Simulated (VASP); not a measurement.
Runs of VASP 6.6.1 on TaSe2. Symmetry: P-3m1, No. 164, trigonal system. Conventional cell: a = 3.510 Å, b = 3.510 Å, c = 6.600 Å, α = 90.00°, β = 90.00°, γ = 120.00°. Ta (site symmetry -3m) is surrounded by 6 Se at 2.60 Å. Around Se (site symmetry 3m) lie 3 Ta at 2.60 Å. The cell is a database's computed one.

```tsv
task	level	spin	cell	k mesh	cutoff (eV)	smearing	gap on the mesh (eV)	pressure (GPa)	largest force (eV/Å)
band structure	RPBE	off	as given	9 × 9 × 4	520	fermi-dirac 0.05 eV	-	3.6	(a)
band structure	BLYP	off	as given	9 × 9 × 4	520	fermi-dirac 0.05 eV	-	6.7	(c)
band structure	PBEsol	SOC, no magnetisation	as given	7 × 7 × 3	520	fermi-dirac 0.05 eV	-	-2.3	(b)
relaxation of cell and atoms	revPBE	off	relaxed	9 × 9 × 4	600	fermi-dirac 0.05 eV	none	0.1	0.01
single point	PBE	off	as given	9 × 9 × 4	520	gaussian 0.011 eV	none	1.4	0.34
```

Alike in all rows: potentials or basis VASP PAW PBE potentials, release 64 (Ta_pv, Se).

Question: Estimate the missing entries.

Answer: (a) 0.42; (b) 0.10; (c) 0.64.

Caveats: the PAW data sets were made with another functional, which shifts forces and pressure a little (some runs); this functional lacks dispersion, which binds the layers, so the pressure and a relaxed spacing across them are unreliable (some runs); spin-orbit coupling is left out, which moves the levels of the heavy elements (some runs); this functional lacks dispersion, which binds the layers, so the pressure and a relaxed spacing across them are unreliable, and here the layers came unbound (some runs).

A k mesh can miss the band edges, and rows without SOC leave out spin-orbit coupling on Se, Ta.

A gap of «none» marks a metal or a gap under the smearing width.

Wall-clock times with 3 atoms in the input: PBE single point, 54 s; BLYP band structure, 2.4 min; RPBE band structure, 2.6 min; revPBE cell relaxation, 11 min; PBEsol band structure with spin-orbit coupling, 13 min. They ran on one MPI rank of Intel Xeon Platinum 8259CL (Skylake/Cascade Lake). Launch command of the longest: `mpirun -np 1 vasp_ncl > vasp.out`. The times give a sense of scale, and aren't a controlled comparison. The hosts were shared with other jobs, which can slow a run.
